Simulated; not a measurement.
**BAsO$_{4}$ under pressure: fit and missing row**

BAsO$_{4}$, I-4, a = 4.486 Å, c = 6.814 Å. The structure is a COD entry; whether it is the stable form wasn't checked. The program: r2SCAN, PAW, 500 eV, Γ-centred 8×8×8 mesh on 6 atoms, Gaussian smearing 0.02 eV; no spin polarisation. Cell and atoms are relaxed at each pressure, and no other structure is tried, so the rows at high pressure may lie past a change of phase.

```
V (Å³/atom) P (GPa)
          ?    90.00
      7.643    50.02
      8.618    25.00
      9.667    12.01
     10.704     3.97
     11.230     0.95
     11.424     0.00
     11.635    -0.97
```

Problem. Take V0 = 11.424 Å³/atom, fit the third-order Birch–Murnaghan form to the other rows, and predict the missing volume.

Solution. With the Eulerian strain f = ½[(V0/V)^(2/3) − 1] and y = P/[3f(1 + 2f)^(5/2)], the form is the line y = B0 + 1.5 B0 (B0′ − 4) f. Rows (f, y): 0.15364, 55.5; 0.10336, 50.4; 0.05888, 51.5; 0.02218, 53.5; 0.00574, 53.6; -0.00606, 55.0. Means f = 0.05629, y = 53.250; Σ(Δf)² = 0.01931, ΣΔfΔy = -0.05498; the slope is their ratio. y = 53.41 − 2.848 f GPa, so B0 = 53.4 GPa and B0′ = 4 + 2 × (-2.848)/(3 × 53.41) = 3.96. P = 90.00 GPa is met at f = 0.22475 (y = 52.77), so V = V0 (1 + 2f)^(−3/2) = 6.546 Å³/atom. The run gave 6.852 Å³/atom, so the fit is 0.306 Å³/atom too low, 6.4 % of the span of the series, against an rms of 0.050 Å³/atom on the fitted rows. The row lies outside the fitted range. The points of y bend away from a line: a fourth-order term fitted to them gives P = 88.82 GPa at this row's volume (the line 75.43, the run 90.00). With a term in f² added B0′ becomes 2.75, so this figure hangs on the form.

The mesh isn't the same in all rows (8×8×8, 10×10×10).

Cost: 15 of the runs behind this (inputs of 6 atoms) took 46 s to 4.5 min of wall time each (median 2.4 min), on one thread of Arm Neoverse V1. Among them: r2SCAN cell relaxation, 2.4 min. Launch command: `dft run input.yaml --threads 1 --pin off --max-ram 2560MiB --backend cpu --events-out ev --progress --plain --runs-dir out`. The hosts were shared, and the program was a development build.
